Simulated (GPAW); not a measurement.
# MoPt2 (Immm) in GPAW: settings compared

One crystal, MoPt2, is run at these levels: PBEsol, LDA; tasks: band structure.

Program: GPAW 26.7.0. These are calculated values, not measurements. Logs are shortened: lines on timing, memory, paths and dates and some standing lists are left out, and cuts for length are marked. The log counts tension as positive stress, the text compression.

### 1 Starting point

It takes space group Immm (No. 71, orthorhombic). The conventional cell has a = 2.748 Å, b = 3.915 Å, c = 8.238 Å, α = 90.00°, β = 90.00°, γ = 90.00°. Around Pt (site symmetry mm2) lie 3 Pt at 2.42 to 2.75 Å and 4 Mo at 2.68 Å. Mo (site symmetry mmm) is surrounded by 10 Pt at 2.68 to 2.91 Å and 2 Mo at 2.75 Å.

### 2 Band structure, PBEsol

The input, run.py:

```python
from ase import Atoms
from ase.dft.bandgap import bandgap
from ase.io import write
from ase.units import GPa
from gpaw import GPAW, PW, setup_paths

setup_paths.insert(0, '.')

atoms = Atoms(['Pt', 'Pt', 'Mo'],
              cell=[[-1.374, 1.9575, 4.119],
                    [1.374, -1.9575, 4.119],
                    [1.374, 1.9575, -4.119]],
              scaled_positions=[[0.353, 0.353, 0.0],
                                [0.647, 0.647, 0.0],
                                [0.0, 0.0, 0.0]],
              pbc=True)

calc = GPAW(mode=PW(600),
            xc='PBEsol',
            kpts={'size': (8, 8, 8), 'gamma': True},
            occupations={'name': 'fermi-dirac', 'width': 0.05},
            nbands=41,
            convergence={'density': 1e-05, 'energy': 1e-05},
            maxiter=150,
            txt='gpaw.txt')
atoms.calc = calc
energy = atoms.get_potential_energy()
forces = atoms.get_forces()
stress = atoms.get_stress()
calc.write('gs.gpw')
write('result.traj', atoms)
print(f'Energy: {energy:.6f} eV')
print('Forces (eV/A):')
print(forces.round(4))
print('Stress (GPa):', (stress / GPa).round(3))
print('Fermi level:', round(calc.get_fermi_level(), 4), 'eV')
print(f'Gap: {bandgap(calc)[0]:.4f} eV, direct: {bandgap(calc, direct=True)[0]:.4f} eV')

path = atoms.cell.bandpath('GXLTWRX1ZGYSW,L1Y,Y1Z', npoints=100, eps=1e-4)
bs_calc = calc.fixed_density(kpts=path, symmetry='off', nbands=57,
                             convergence={'bands': 'CBM+6.0', 'eigenstates': 1e-6}, txt='bands.txt')
bs = bs_calc.band_structure()
bs.write('bs.json')
print(f'Gap on the path: {bandgap(bs_calc)[0]:.4f} eV')
```

Potentials or basis: PAW data sets generated in the run's folder for this functional, pw.

On the command line:

```console
$ gpaw-setup -f PBEsol Mo Pt
$ OMP_NUM_THREADS=1 python run.py
```

gpaw.txt:

```text
__  _  _
 | _ |_)|_||  |
 |__||  | ||/\| - 26.7.0

Input parameters:
  mode=PW(ecut=600.0),
  convergence={'density': 1e-05, 'energy': 1e-05},
  kpts=MonkhorstPack(size=(8, 8, 8), gamma=True),
  maxiter=150,
  nbands=41,
  occupations=Occupations(name='fermi-dirac', width=0.05),
  xc=XC(name='PBEsol')

Diagonalizing LCAO Hamiltonian
Converting LCAO to pw mode

       Pt

       Pt

       Mo

Atoms  # Å, Bohr magnetons
|   | symbol |        x |         y |        z |    initial magnetic moments |
|---|--------|----------|-----------|----------|-----------------------------|
| 0 |     Pt | 0.000000 | -0.000000 | 2.908014 | ( 0.0000,  0.0000,  0.0000) |
| 1 |     Pt | 0.000000 |  0.000000 | 5.329986 | ( 0.0000,  0.0000,  0.0000) |
| 2 |     Mo | 0.000000 |  0.000000 | 0.000000 | ( 0.0000,  0.0000,  0.0000) |

Unit cell  # Å
| periodic |         x |         y |         z |  lengths |     angles |
|----------|-----------|-----------|-----------|----------|------------|
|      yes | -1.374000 |  1.957500 |  4.119000 | 4.762966 | 146.466557 |
|      yes |  1.374000 | -1.957500 |  4.119000 | 4.762966 | 131.466746 |
|      yes |  1.374000 |  1.957500 | -4.119000 | 4.762966 |  60.280863 |

Number of symmetries: 8
Symmetry operations  # r_c * U_cc + t_c -> r_c
|   | kind |            matrix            |
|---|------|------------------------------|
| 0 |  σ   |  1, 1, 1,  0, 0,-1,  0,-1, 0 |
| 1 |  E   |  1, 0, 0,  0, 1, 0,  0, 0, 1 |
| 2 |  C2  |  0, 1, 0,  1, 0, 0, -1,-1,-1 |
| 3 |  C2  |  0, 0, 1, -1,-1,-1,  1, 0, 0 |
| 4 |  σ   |  0, 0,-1,  1, 1, 1, -1, 0, 0 |
| 5 |  σ   |  0,-1, 0, -1, 0, 0,  1, 1, 1 |
| 6 |  i   | -1, 0, 0,  0,-1, 0,  0, 0,-1 |
| 7 |  C2  | -1,-1,-1,  0, 0, 1,  0, 1, 0 |

BZ-sampling:
  Number of BZ points: 512
  Number of IBZ points: 95

  Monkhorst-Pack size: [8, 8, 8]
  Monkhorst-Pack shift: [0.0625, 0.0625, 0.0625]

K-points  # in reciprocal-cell coordinates
|     |                                coordinates |     weight |
|-----|--------------------------------------------|------------|
|   0 | (  0.00000000,   0.00000000,   0.00000000) | 0.00195312 |
|   1 | (  0.12500000,  -0.12500000,  -0.12500000) | 0.00390625 |
|   2 | (  0.12500000,  -0.12500000,   0.00000000) | 0.00781250 |
|   3 | (  0.12500000,  -0.12500000,   0.12500000) | 0.00390625 |
|   4 | (  0.12500000,   0.00000000,  -0.12500000) | 0.00781250 |
|   5 | (  0.12500000,   0.00000000,   0.00000000) | 0.00781250 |
|   6 | (  0.12500000,   0.12500000,  -0.12500000) | 0.00390625 |
|   7 | (  0.25000000,  -0.25000000,  -0.25000000) | 0.00390625 |
|   8 | (  0.25000000,  -0.25000000,  -0.12500000) | 0.00781250 |
|   9 | (  0.25000000,  -0.25000000,   0.00000000) | 0.00781250 |
| ... |                                            |            |
|  94 | (  0.50000000,   0.50000000,   0.50000000) | 0.00195312 |

Plane wave coefficients: 1527
Cutoff: 600.0 eV

Spin-components: 1 (collinear spins)
Bands:           41
Projectors:      18
Spin-degeneracy: 2
Datatype:        complex128

Parallelization:
  kpt:    1
  domain: 1
  band:   1

Density:
  Valence electrons: 46.0
  Components: 1
  Grid points: [27 27 27]
  Charge: 0.0  # |e|

Potential:
  Grid points: [27 27 27]

species:
  Pt:
    name:    Platinum
    Z:       78.0
    valence: 16
    core:    62
    charge:  0.0  # [|e|]
    compensation charges:
      type: gauss
      rc: 0.41  # [Å]
      lmax: 2
    cutoffs:
      filter: 2.26  # [Å]
      core: 2.26  # [Å]
    projectors
    | kind |    occ | energy [eV] | rcut [Å] |
    |------|--------|-------------|----------|
    |   6s |  1.000 |      -5.666 |    1.307 |
    |   5p |  6.000 |     -56.073 |    1.371 |
    |   6p |  0.000 |      -0.783 |    1.371 |
    |   5d |  9.000 |      -6.179 |    1.307 |
    |    s |        |      21.545 |    1.307 |
    |    d |        |      21.032 |    1.307 |

    Using partial waves for Pt as LCAO basis

  Mo:
    name:    Molybdenum
    Z:       42.0
    valence: 14
    core:    28
    charge:  0.0  # [|e|]
    compensation charges:
      type: gauss
      rc: 0.38  # [Å]
      lmax: 2
    cutoffs:
      filter: 2.16  # [Å]
      core: 1.42  # [Å]
    projectors
    | kind |    occ | energy [eV] | rcut [Å] |
    |------|--------|-------------|----------|
    |   4s |  2.000 |     -64.262 |    1.238 |
    |   5s |  1.000 |      -4.116 |    1.238 |
    |   4p |  6.000 |     -38.461 |    1.296 |
    |   5p |  0.000 |      -1.012 |    1.296 |
    |   4d |  5.000 |      -3.770 |    1.296 |
    |    d |        |      23.442 |    1.296 |

    Using partial waves for Mo as LCAO basis

Reference energy: -1110545.893237  # eV

eigensolver:
  PPCG
  Converge bands: occupied
  niter=2

density mixing:
  MSR1-Mixer
  Pratt-step length: 0.05
  Maximum mixing coefficient: 0.75
  Old densities: 10
  SVD Regularization: 0.005
  Good broyden scale: 1.0
  Trust region scale: 1.0
  Backstep threshold: 4.0
  History deletion threshold: 6.0
  Fourier metric: weight=20.0, sigma=0.015

occupation numbers:
  Fermi-Dirac:
    width: 0.0500  # eV

poisson solver:
  ecut: 4800.0  # eV

xc functional:
  name: PBEsol with 2 nearest neighbor stencil

convergence criteria:
- Maximum integral of absolute [dens]ity change: 1e-05 electrons / valence electron
- Maximum [total energy] change in last 3 cyles: 1e-05 eV / valence electron
- Maximum integral of absolute [eigenst]ate change: 4e-08 eV^2 / valence electron
maximum number of iterations: 150

SCF iterations
|iter     | |      energy | eigst |  dens |
|---------|-|-------------|-------|-------|
|iter:   1| |  -29.339114 | +0.50 |       |
|iter:   2| |  -29.077482 | -1.65 | -1.09 |
|iter:   3| |  -28.182930 | -1.11 | -1.12 |
|iter:   4| |  -28.739988 | -1.69 | -1.39 |
|iter:   5| |  -27.305570 | -2.15 | -1.26 |
|iter:   6| |  -27.290055 | -3.38 | -2.12 |
|iter:   7| |  -27.286302 | -3.60 | -2.41 |
|iter:   8| |  -27.286490 | -4.80 | -3.23 |
|iter:   9| |  -27.286547c| -5.76 | -3.81 |
|iter:  10| |  -27.286556c| -6.17 | -4.03 |
|iter:  11| |  -27.286555c| -7.96c| -4.65 |
|iter:  12| |  -27.286555c| -8.01c| -5.19c|

Converged in 12 steps
Energy contributions relative to reference atoms: (reference = -1110545.893237)

Energy contributions:
  Kinetic:         -16.555240
  Coulomb:           8.516599
  Zero:             -1.426314
  External:          0.000000
  Xc:              -17.813331
  Entropy:          -0.016538
  Spinorbit:         0.000000
  ----------------------------
  Free energy:     -27.294824
  Extrapolated:    -27.286555

dipole moment: (-14.651891, -20.874146, 13.031065)  # |e|*Ang

Fermi level: 13.319
Eigenvalues  # (at kpt = [0.000, 0.000, 0.000])
| band index |      eig [eV] | occ [0-2] |
|------------|---------------|-----------|
|          0 |       -48.049 |     2.000 |
|        ... |               |           |
|         16 |         9.381 |     2.000 |
|         17 |         9.549 |     2.000 |
|         18 |        10.198 |     2.000 |
|         19 |        10.392 |     2.000 |
|         20 |        11.328 |     2.000 |
|         21 |        11.592 |     2.000 |
[... 8 lines left out ...]
|         30 |        23.907 |     0.000 |
|         31 |        26.192 |     0.000 |
|        ... |               |           |
|         40 |        37.742 |     0.000 |

No gap
No difference between direct/indirect transitions

Forces  # eV/Ang
|       x |       y |        z |
|---------|---------|----------|
| 0.00000 | 0.00000 | -4.80847 |  # Pt   0
| 0.00000 | 0.00000 |  4.80847 |  # Pt   1
| 0.00000 | 0.00000 |  0.00000 |  # Mo   2

Stress tensor  # eV/Ang^3
|         x |         y |         z |
|-----------|-----------|-----------|
| -0.010055 |  0.000000 | -0.000000 |
|  0.000000 | -0.029193 | -0.000000 |
| -0.000000 | -0.000000 | -0.159757 |

# Writing to gs.gpw (mode='')
```

Run time: 4.5 min. Hardware: 1 thread of Arm Neoverse V2, shared host; peak memory 0.5 GiB.

Results:

```
Free energy             : -27.2948 eV
Pressure                : 10.6 GPa
Largest force           : 4.808 eV/Å
Band gap along the path : none (metal or under the smearing width)
```

Forces in eV/Å, atoms in the order of the input:
```
Pt   0.000  0.000 -4.808
Pt   0.000  0.000  4.808
Mo   0.000  0.000  0.000
```

Levels at the corners of the path, in eV from the Fermi level:
```tsv
point	band 19	band 20	band 21	band 22	band 23	band 24	band 25	band 26	band 27	band 28
Γ	-3.12	-2.93	-1.99	-1.73	-1.54	-0.80	1.02	2.33	5.24	6.19
X	-1.48	-0.94	-0.93	0.27	0.45	0.71	1.67	2.05	2.23	4.89
L	-2.77	-1.63	-1.40	-0.34	-0.19	0.59	1.29	3.25	4.65	4.69
T	-2.47	-2.41	-0.56	-0.25	-0.19	0.36	0.62	3.00	5.06	5.87
W	-2.63	-2.58	-1.68	-1.58	0.11	0.97	2.96	3.07	3.71	5.97
R	-2.12	-1.61	0.24	0.53	0.62	1.77	1.96	2.47	2.54	4.94
X1	-1.48	-0.94	-0.93	0.27	0.45	0.71	1.67	2.05	2.23	4.89
Z	-2.95	-2.69	-1.74	-1.24	-0.70	1.16	1.19	1.68	2.15	2.63
Γ	-3.12	-2.93	-1.99	-1.73	-1.54	-0.80	1.02	2.33	5.24	6.19
Y	-2.80	-2.62	-2.07	-1.73	-1.27	-0.83	0.87	1.37	1.54	2.16
S	-2.81	-2.58	-2.44	-1.77	-0.95	0.24	1.18	1.70	1.84	2.29
W	-2.63	-2.58	-1.68	-1.58	0.11	0.97	2.96	3.07	3.71	5.97
L1	-2.77	-1.63	-1.40	-0.34	-0.19	0.59	1.29	3.25	4.65	4.69
Y	-2.80	-2.62	-2.07	-1.73	-1.27	-0.83	0.87	1.37	1.54	2.16
Y1	-2.80	-2.62	-2.07	-1.73	-1.27	-0.83	0.87	1.37	1.54	2.16
Z	-2.95	-2.69	-1.74	-1.24	-0.70	1.16	1.19	1.68	2.15	2.63
```

Caveat: spin-orbit coupling is left out, which moves the levels of the heavy elements; forces of over 1 eV/Å show positions far from the minimum, so gaps and moduli don't describe the material at rest; the program warned that so skewed a cell can give wrong results.

### 3 Band structure, LDA

Edit run.py of step 2 so:

```diff
@@ -4,5 +4,3 @@
 from ase.units import GPa
-from gpaw import GPAW, PW, setup_paths
-
-setup_paths.insert(0, '.')
+from gpaw import GPAW, PW
 
@@ -18,3 +16,3 @@
 calc = GPAW(mode=PW(600),
-            xc='PBEsol',
+            xc='LDA',
             kpts={'size': (8, 8, 8), 'gamma': True},
```

Potentials or basis: the program's PAW data sets (release 1.2.1) made for this functional, pw.

On the command line:

```console
$ OMP_NUM_THREADS=1 python run.py
```

It took 4.3 min on 1 thread of Arm Neoverse V2, shared host; peak memory 0.5 GiB.

Results (log left out):

- Free energy: -29.0270 eV
- Pressure: 4.2 GPa
- Largest force: 4.507 eV/Å
- Band gap along the path: none (metal or under the smearing width)

Forces in eV/Å, atoms in the order of the input:
```
Pt   0.000  0.000 -4.507
Pt   0.000  0.000  4.507
Mo   0.000  0.000  0.000
```

Stress tensor (GPa, compression positive):
```
-4.52  0.00  0.00
 0.00 -1.62  0.00
 0.00  0.00 18.75
```

Levels at the corners of the path, in eV from the Fermi level:
| point | band 20 | band 21 | band 22 | band 23 | band 24 | band 25 | band 26 | band 27 |
| --- | --- | --- | --- | --- | --- | --- | --- | --- |
| Γ | -2.93 | -1.99 | -1.73 | -1.55 | -0.80 | 1.01 | 2.32 | 5.17 |
| X | -0.94 | -0.92 | 0.26 | 0.44 | 0.71 | 1.67 | 2.04 | 2.23 |
| L | -1.63 | -1.38 | -0.35 | -0.20 | 0.59 | 1.30 | 3.26 | 4.65 |
| T | -2.40 | -0.56 | -0.26 | -0.15 | 0.35 | 0.62 | 3.01 | 5.01 |
| W | -2.56 | -1.67 | -1.59 | 0.10 | 0.96 | 2.97 | 3.08 | 3.74 |
| R | -1.62 | 0.24 | 0.52 | 0.61 | 1.77 | 1.96 | 2.47 | 2.55 |
| X1 | -0.94 | -0.92 | 0.26 | 0.44 | 0.71 | 1.67 | 2.04 | 2.23 |
| Z | -2.70 | -1.74 | -1.24 | -0.71 | 1.16 | 1.18 | 1.67 | 2.17 |
| Γ | -2.93 | -1.99 | -1.73 | -1.55 | -0.80 | 1.01 | 2.32 | 5.17 |
| Y | -2.62 | -2.08 | -1.72 | -1.27 | -0.83 | 0.87 | 1.37 | 1.53 |
| S | -2.59 | -2.44 | -1.77 | -0.94 | 0.27 | 1.17 | 1.69 | 1.84 |
| W | -2.56 | -1.67 | -1.59 | 0.10 | 0.96 | 2.97 | 3.08 | 3.74 |
| L1 | -1.63 | -1.38 | -0.35 | -0.20 | 0.59 | 1.30 | 3.26 | 4.65 |
| Y | -2.62 | -2.08 | -1.72 | -1.27 | -0.83 | 0.87 | 1.37 | 1.53 |
| Y1 | -2.62 | -2.08 | -1.72 | -1.27 | -0.83 | 0.87 | 1.37 | 1.53 |
| Z | -2.70 | -1.74 | -1.24 | -0.71 | 1.16 | 1.18 | 1.67 | 2.17 |

Caveat: spin-orbit coupling is left out, which moves the levels of the heavy elements; forces of over 1 eV/Å show positions far from the minimum, so gaps and moduli don't describe the material at rest; the program warned that so skewed a cell can give wrong results.
